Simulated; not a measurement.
Input file:

```yaml
crystal:
  lattice:
    - [3.256, 0.0, 0.0]
    - [0.0, 3.256, 0.0]
    - [0.0, 0.0, 3.256]
  atoms:
    - { symbol: Sc, position: [0.4717414005, 0.5314342752, 0.4816799754] }
    - { symbol: Cu, position: [0.0, 0.0, 0.0] }
basis:
  ecutwfc: 420
kpoints:
  mp_grid: { grid: [12, 12, 12] }
hamiltonian:
  xc: pbesol
scf:
  occupations: { method: gaussian, width: 0.1 }
output:
  forces: true
  stress: true
  eigenvalues: true
```

Launched with
```bash
dft run input.yaml --threads 1 --pin off --max-ram 1331MiB --backend cpu --events-out ev --progress --plain --runs-dir out
```

Theory: DFT PBEsol, scalar-relativistic, plane waves, PAW.

Abridged output:

```
Pseudopotentials: kind: paw
Pseudopotential: Sc, paw, valence charge 11, recommended cutoff 420 eV (normal)
Pseudopotential: Cu, paw, valence charge 19, recommended cutoff 420 eV (normal)
Functional definition: PBEsol
Crystal: 2 atoms, lattice volume = 34.519 Å³
Basis set: ecut = 420 eV, 691 PW (Γ), exchange–correlation on 48×48×48 points (8 copies of the dense FFT grid, shifted against one another)
Bands: 19, of which v1, the nominal top of the filled ones, is band 15 counted from 1 (14 counted from 0)
Symmetry: 1 space group operations
Space group: P1 (ITA 1), of the structure as read, at distance tolerance 3.3e-5 Å
k-points: 868 of 1728 (time reversal used)
Initial density: superposition of atomic densities (neutral atoms: chi_scale 0, normalization atom), corrected by the library's trained network
Initial wavefunctions: pseudopotential atomic-orbital guess
Functional: x = pbesol(κ = 0.804, μ = 0.12345679), c = pbesol(β = 0.046)
SCF iter   1: F=—  HF=-8700.647935 eV  |F-HF|=—  |Δ(HF+E_count)|=         —  Δρ=1.48e-2  dr2=4.55e-2  ethr=1.77e-3  ⟨swp⟩=3.1  Hψ=62771  notcnv=0
SCF iter   2: F=—  HF=-8700.638552 eV  |F-HF|=—  |Δ(HF+E_count)|=   9.38e-3  Δρ=3.17e-3  dr2=1.75e-3  ethr=1.52e-4  ⟨swp⟩=2.0  Hψ=32398  notcnv=0  defer=23
SCF iter   3: F=—  HF=-8700.637819 eV  |F-HF|=—  |Δ(HF+E_count)|=   7.34e-4  Δρ=7.24e-4  dr2=1.07e-4  ethr=5.83e-6  ⟨swp⟩=2.0  Hψ=27690  notcnv=0  defer=23
SCF iter   4: F=—  HF=-8700.637823 eV  |F-HF|=—  |Δ(HF+E_count)|=   4.61e-6  Δρ=1.27e-4  dr2=3.40e-6  ethr=3.55e-7  ⟨swp⟩=1.2  Hψ=17771  notcnv=0  defer=23
SCF iter   5: F=—  HF=-8700.637825 eV  |F-HF|=—  |Δ(HF+E_count)|=   1.88e-6  Δρ=1.48e-5  dr2=3.01e-8  ethr=1.13e-8  ⟨swp⟩=2.0  Hψ=23697  notcnv=0  defer=23
SCF iter   6: F=-8700.637825 eV  HF=-8700.637825 eV  |F-HF|=4.00e-11  |Δ(HF+E_count)|=   1.72e-8  Δρ=2.98e-6  dr2=1.53e-9  ethr=1.00e-10  ⟨swp⟩=2.9  Hψ=53371  notcnv=0
SCF 1 converged in 6 iterations: F = -8700.637825 eV  dr2 = 1.53e-9
SCF converged after 6 iterations
Free energy (F): -8700.637825 eV
Harris-Foulkes:  -8700.637825 eV  (|F-HF|=4.00e-11)
Internal energy: -8700.634330 eV  (E = F + TS)
E sigma→0 (E₀):  -8700.636077 eV
Entropy (-TS):   -0.003495 eV (-1.748 meV/atom)
Fermi energy:    12.491515 eV
--- Per-component energies (eV) ---
  E_band       = -581.637306
  E_kinetic    = 560.578996
  E_local      = -5637.152842  (includes V_loc(G=0)·N_el)
  E_nonlocal   = 470.156012
  E_hartree    = 2413.902092
  E_xc         = -192.696324
  E_vxc        = -244.363521  (∫ρ·V_xc dr)
  E_paw        = -2554.597095  (= ΣΔE_a)
  E_vpaw       = -558.659085  (= ΣTr[D̂ρ^β])
  E_aug_tail   = 0.000236  (compensation charges beyond the density's cutoff)
  E_ewald      = -3761.160632
  E_core_change = 0.335227  (= ΣΔE_core)
  E_smearing   = -0.003495  (= −TS)
--- Forces (eV/Å), atoms counted from 1 ---
  atom   1  Sc     0.29529519    -0.32719079     0.19331029
  atom   2  Cu    -0.29527441     0.32716793    -0.19329628
--- Stress (GPa, compression-positive) ---
       -3.441328      -0.448733       0.265575
       -0.448733      -3.459864      -0.294128
        0.265575      -0.294128      -3.394742
  P = ⅓ Tr σ = -3.4320 GPa (-34.320 kbar)
--- Band table (eV; the first three rows and the last of 868) ---
  k-point 0: bands = ["-100.1897", "-57.7040", "-57.6960", "-57.6921", "-36.9702", "-15.5789", "-15.5765", "-15.5763", "5.3891", "8.6584", "8.6697", "9.4976", "9.5232", "9.5235", "12.9891", "13.0122", "15.6705", "15.6734", "15.6832"]
  k-point 1: bands = ["-100.1897", "-57.7041", "-57.6961", "-57.6921", "-36.9687", "-15.5933", "-15.5770", "-15.5750", "5.5024", "8.6892", "8.6936", "9.4913", "9.5149", "9.5276", "12.9784", "13.0053", "15.4905", "15.4911", "15.6700"]
  k-point 2: bands = ["-100.1897", "-57.7042", "-57.6963", "-57.6921", "-36.9646", "-15.6373", "-15.5734", "-15.5713", "5.8355", "8.7585", "8.7745", "9.4720", "9.4914", "9.5418", "12.9179", "12.9490", "15.0676", "15.0803", "15.6588"]
  k-point 867: bands = ["-100.1895", "-57.7060", "-57.6980", "-57.6942", "-36.9065", "-15.7534", "-15.7510", "-15.7506", "9.0486", "9.0491", "9.0504", "9.8656", "9.8683", "11.0452", "11.0527", "11.0579", "15.5441", "16.4092", "16.4100"]
```

The run converged.

The PBEsol single point behind this (2 atoms in its input) needed 92 s (wall time) on one thread (processor not recorded). The program was a development build.
